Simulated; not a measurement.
# BaTiO3 (P4mm): settings compared, part 2 of 2

The steps go on from the part before.

## 5. Single point, PBE, 12.60 Å³/atom (volume scaled by 0.98)

Contents of input.yaml:

```yaml
crystal:
  lattice:
    - [3.9729548958, 0.0, 0.0]
    - [0.0, 3.9729548958, 0.0]
    - [0.0, 0.0, 3.9910327445]
  atoms:
    - { symbol: Ba, position: [0.0, 0.0, 0.0] }
    - { symbol: Ti, position: [0.5, 0.5, 0.49] }
    - { symbol: O, position: [0.0, 0.5, 0.517] }
    - { symbol: O, position: [0.5, 0.0, 0.517] }
    - { symbol: O, position: [0.5, 0.5, 0.019] }
hamiltonian:
  xc: pbe
  pseudopotentials: { kind: paw, core: small }
kpoints:
  mp_grid: { grid: [7, 7, 7] }
scf:
  occupations: { method: fermi_dirac, width: 0.05 }
output:
  forces: true
  stress: true
  eigenvalues: true
```

Started as:

```bash
$ dft run input.yaml --threads 2 --pin off --max-ram 5120MiB --backend cpu --events-out ev --progress --plain --runs-dir out
```

Wall time 4.7 s (2 threads of Arm Neoverse V1, shared host); peak memory 0.39 GiB.

The run converged. Its results:

* Free energy: -10159.5438 eV
* Pressure: 6.1 GPa
* Largest force: 0.183 eV/Å
* Band gap on the k mesh: 1.98 eV, indirect (least direct gap 2.11 eV)

Caveat: odd divisions of the mesh miss points on the zone boundary, where band edges often lie, so the gap on the mesh can be too wide; the pressure holds a Pulay correction of +0.6 GPa for the finite cutoff; spin-orbit coupling is left out, which moves the levels of the heavy elements.

## 6. Single point, PBE, 12.86 Å³/atom

Changes to input.yaml since step 5:

```diff
@@ -2,5 +2,5 @@
   lattice:
-    - [3.9729548958, 0.0, 0.0]
-    - [0.0, 3.9729548958, 0.0]
-    - [0.0, 0.0, 3.9910327445]
+    - [3.9998, 0.0, 0.0]
+    - [0.0, 3.9998, 0.0]
+    - [0.0, 0.0, 4.018]
   atoms:
@@ -22 +22,5 @@
   eigenvalues: true
+  write_density: true
+  write_potential: true
+  elf: true
+  volumetric_format: npy
```

Potentials or basis: built-in PAW.

Started as:

```bash
$ dft run input.yaml --threads 2 --pin off --max-ram 5120MiB --backend cpu --events-out ev --progress --plain --runs-dir out
```

It took 6.1 s on 2 threads of Arm Neoverse V1, shared host; peak memory 0.4 GiB.

Results (log left out):

| Item | Value |
| --- | --- |
| Free energy | -10159.5778 eV |
| Pressure | 2.4 GPa |
| Largest force | 0.311 eV/Å |
| Band gap on the k mesh | 1.93 eV, indirect (least direct gap 2.09 eV) |

Caveat: odd divisions of the mesh miss points on the zone boundary, where band edges often lie, so the gap on the mesh can be too wide; the pressure holds a Pulay correction of +0.5 GPa for the finite cutoff; spin-orbit coupling is left out, which moves the levels of the heavy elements.

## 7. Single point, PBE, 13.11 Å³/atom (volume scaled by 1.02)

Changes to input.yaml since step 6:

```diff
@@ -2,5 +2,5 @@
   lattice:
-    - [3.9998, 0.0, 0.0]
-    - [0.0, 3.9998, 0.0]
-    - [0.0, 0.0, 4.018]
+    - [4.0262895137, 0.0, 0.0]
+    - [0.0, 4.0262895137, 0.0]
+    - [0.0, 0.0, 4.044610047]
   atoms:
@@ -22,5 +22 @@
   eigenvalues: true
-  write_density: true
-  write_potential: true
-  elf: true
-  volumetric_format: npy
```

Started as:

```bash
$ dft run input.yaml --threads 2 --pin off --max-ram 5120MiB --backend cpu --events-out ev --progress --plain --runs-dir out
```

Wall time 4.4 s (2 threads of Arm Neoverse V1, shared host); peak memory 0.34 GiB.

It converged, with:

| Item | Value |
| --- | --- |
| Free energy | -10159.5839 eV |
| Pressure | -0.8 GPa |
| Largest force | 0.429 eV/Å |
| Band gap on the k mesh | 1.88 eV, indirect (least direct gap 2.06 eV) |

Caveat: odd divisions of the mesh miss points on the zone boundary, where band edges often lie, so the gap on the mesh can be too wide; the pressure holds a Pulay correction of +0.5 GPa for the finite cutoff; spin-orbit coupling is left out, which moves the levels of the heavy elements.

## 8. Single point, PBE, 13.37 Å³/atom (volume scaled by 1.04)

Changes to input.yaml since step 7:

```diff
@@ -2,5 +2,5 @@
   lattice:
-    - [4.0262895137, 0.0, 0.0]
-    - [0.0, 4.0262895137, 0.0]
-    - [0.0, 0.0, 4.044610047]
+    - [4.0524349834, 0.0, 0.0]
+    - [0.0, 4.0524349834, 0.0]
+    - [0.0, 0.0, 4.0708744845]
   atoms:
```

Started as:

```bash
$ dft run input.yaml --threads 2 --pin off --max-ram 5120MiB --backend cpu --events-out ev --progress --plain --runs-dir out
```

Wall time 3.9 s (2 threads of Arm Neoverse V1, shared host); peak memory 0.34 GiB.

It converged, with:

```yaml
Free_energy: -10159.5652 eV
Pressure: -3.8 GPa
Largest_force: 0.540 eV/Å
Band_gap_on_the_k_mesh: 1.84 eV, indirect (least direct gap 2.03 eV)
```

Caveat: odd divisions of the mesh miss points on the zone boundary, where band edges often lie, so the gap on the mesh can be too wide; the pressure holds a Pulay correction of +0.5 GPa for the finite cutoff; spin-orbit coupling is left out, which moves the levels of the heavy elements.

## 9. Single point, PBE, 13.63 Å³/atom (volume scaled by 1.06)

Changes to input.yaml since step 8:

```diff
@@ -2,5 +2,5 @@
   lattice:
-    - [4.0524349834, 0.0, 0.0]
-    - [0.0, 4.0524349834, 0.0]
-    - [0.0, 0.0, 4.0708744845]
+    - [4.0782473671, 0.0, 0.0]
+    - [0.0, 4.0782473671, 0.0]
+    - [0.0, 0.0, 4.0968043205]
   atoms:
```

Potentials or basis: built-in PAW.

Started as:

```bash
$ dft run input.yaml --threads 2 --pin off --max-ram 5120MiB --backend cpu --events-out ev --progress --plain --runs-dir out
```

It took 3.8 s on 2 threads of Arm Neoverse V1, shared host; peak memory 0.35 GiB.

It converged, with:

```yaml
Free_energy: -10159.5243 eV
Pressure: -6.4 GPa
Largest_force: 0.644 eV/Å
Band_gap_on_the_k_mesh: 1.80 eV, indirect (least direct gap 2.00 eV)
```

Caveat: odd divisions of the mesh miss points on the zone boundary, where band edges often lie, so the gap on the mesh can be too wide; the pressure holds a Pulay correction of +0.5 GPa for the finite cutoff; spin-orbit coupling is left out, which moves the levels of the heavy elements.

## 10. Equation of state, PBE

Potentials or basis: built-in PAW small core.

No new run: the results of the series are fitted here.

Results:

- Equilibrium volume: 13.05 Å³/atom
- Bulk modulus at fixed shape and positions: 161 GPa
- Pressure derivative of the bulk modulus: 4.4

Energy against volume, from the lowest point:
| volume (Å³/atom) | energy (meV/atom) |
| --- | --- |
| 12.085 | 40.75 |
| 12.342 | 20.94 |
| 12.599 | 8.03 |
| 12.856 | 1.23 |
| 13.113 | 0.00 |
| 13.371 | 3.74 |
| 13.628 | 11.93 |

Caveat: the cell was scaled at fixed shape and fractional positions, which overstates the stiffness of a crystal with free parameters, most of all of layers and chains.
